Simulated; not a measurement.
# MgO: a relaxation

Wanted: a converged relaxation for MgO, and a check of what comes out. The structure is shown as the input types it.

Computed with an electronic-structure code (Kohn-Sham DFT, with the functional, basis and potentials that each input names (as first typed), unless a step's input says otherwise).

4 further runs of the same task are left out: 4 set aside as unsound or not needed.

**1. The starting structure**

It takes space group Fm-3m (No. 225, cubic). The conventional cell has a = 4.194 Å, b = 4.194 Å, c = 4.194 Å, α = 90.00°, β = 90.00°, γ = 90.00°. Around Mg (site symmetry m-3m) lie 6 O at 2.10 Å. Around O (site symmetry m-3m) lie 6 Mg at 2.10 Å.

Structure file:

```
CELL_PARAMETERS angstrom
0.00000 2.09700 2.09700
2.09700 0.00000 2.09700
2.09700 2.09700 0.00000
ATOMIC_POSITIONS crystal
Mg 0.00000 0.00000 0.00000
O 0.50000 0.50000 0.50000
```

**2. The calculation**

The input, input.yaml:

```yaml
crystal:
  lattice:
    - [0.0, 2.0970013927, 2.0970013927]
    - [2.0970013927, 0.0, 2.0970013927]
    - [2.0970013927, 2.0970013927, 0.0]
  atoms:
    - { symbol: Mg, position: [0.0, 0.0, 0.0] }
    - { symbol: O, position: [0.5, 0.5, 0.5] }
basis:
  ecutwfc: 420
kpoints:
  mp_grid: { grid: [10, 10, 10] }
hamiltonian:
  xc: pbesol
  hubbard: { sites: [{ species: O, l: f, u_eff: 4.0 }] }
scf:
  occupations: { method: gaussian, width: 0.02 }
  max_iter: 50
output:
  forces: true
  eigenvalues: true
  stress: true
relax:
  adjacent_minimum: "off"
  f_tol: 0.005
  max_steps: 80
  cell: { stress_tol: 0.05 }
```

Run with:

```
$ dft run input.yaml --threads 8 --pin off --max-ram 16384MiB --backend cpu --events-out ev --progress --plain --runs-dir out
```

**Question.** How will this run end, and is anything wrong with its input?

The program refused the input before any cycle. It says: «inconsistent input (hamiltonian.hubbard.sites[].l, hamiltonian.hubbard.sites[].shell): the file of O doesn't list 4f, and it can't be added: PBE doesn't bind the shell 4f of the free atom, whose level lies at +1.15 eV ...»

In the input, hamiltonian.hubbard.sites is [{species: O, l: f, u_eff: 4.0}]. There is no such shell to put a U on.

The cure: delete hamiltonian.hubbard.sites.
